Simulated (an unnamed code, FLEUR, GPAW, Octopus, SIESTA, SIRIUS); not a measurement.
Li2Se: programs and potentials compared

```xyz
3
Lattice="0.0000 3.0025 3.0025 3.0025 0.0000 3.0025 3.0025 3.0025 0.0000" Properties=species:S:1:pos:R:3 pbc="T T T"
Se    0.0000    0.0000    0.0000
Li    4.5038    4.5038    4.5038
Li    1.5012    1.5012    1.5012
```

Alike in all runs: task single point; functional PBEsol; k mesh 8 × 8 × 8; occupations fermi-dirac, width 0.05 eV; no spin polarisation; no spin-orbit coupling. Pressure is positive in compression and, in plane waves, holds the error of the finite cutoff.

```
                                                                                      program and potentials  plane-wave cutoff (eV)                                                    notes  band gap (eV)  pressure (GPa)
                                                             unnamed, all-electron LAPW, scalar-relativistic                       -                                                        -           2.84           -1.01
                                                               SIRIUS, all-electron FP-LAPW, apw+lo standard                       -                                                        -           2.84               -
                                                           GPAW, PAW data sets generated for this functional                     800                2.67 valence electrons an atom on average           2.84           -0.86
                                                                                  FLEUR, all-electron, FLAPW                       -                                                        -           2.84               -
                                                         Octopus, pseudodojo_pbesol (PseudoDojo 0.4, PBEsol)                       -                7.33 valence electrons an atom on average           2.84               -
SIESTA, files PseudoDojo sr-pbesol-0.4.1-standard, DZP (energy shift 0.003 Ry; two zetas on semicore shells)                       -  atomic basis; 7.33 valence electrons an atom on average           2.99           -0.48
                                              SIRIUS, PseudoDojo 0.4.1 PBEsol standard (scalar relativistic)                    1177                7.33 valence electrons an atom on average           2.84           -1.01
```

The band gap spans 2.84 (GPAW, PAW data sets generated for this functional) to 2.99 eV (SIESTA, files PseudoDojo sr-pbesol-0.4.1-standard, DZP (energy shift 0.003 Ry; two zetas on semicore shells)), with all-electron results at 2.84. The pressure spans -1.01 (SIRIUS, PseudoDojo 0.4.1 PBEsol standard (scalar relativistic)) to -0.48 GPa (SIESTA, files PseudoDojo sr-pbesol-0.4.1-standard, DZP (energy shift 0.003 Ry; two zetas on semicore shells)), with all-electron results at -1.01. Spin-orbit coupling, left out here, moves the band edges of heavy atoms. The gap is indirect and read on the mesh alone. Rows in atomic bases carry the error of their basis and grid, which can be large.

Differences between rows come from potentials, basis sets and numerical settings, since the functional is the same but for its coding. Runs on potential files found faulty are left out.

Wall-clock with 3 atoms in the input: PBEsol single point in the unnamed code, 2.3 s on 2 threads, on Arm Neoverse V1 or Arm Neoverse V2. Time covers all that its run computed. The hosts were shared, so the times are rough. The unnamed code was a development build.
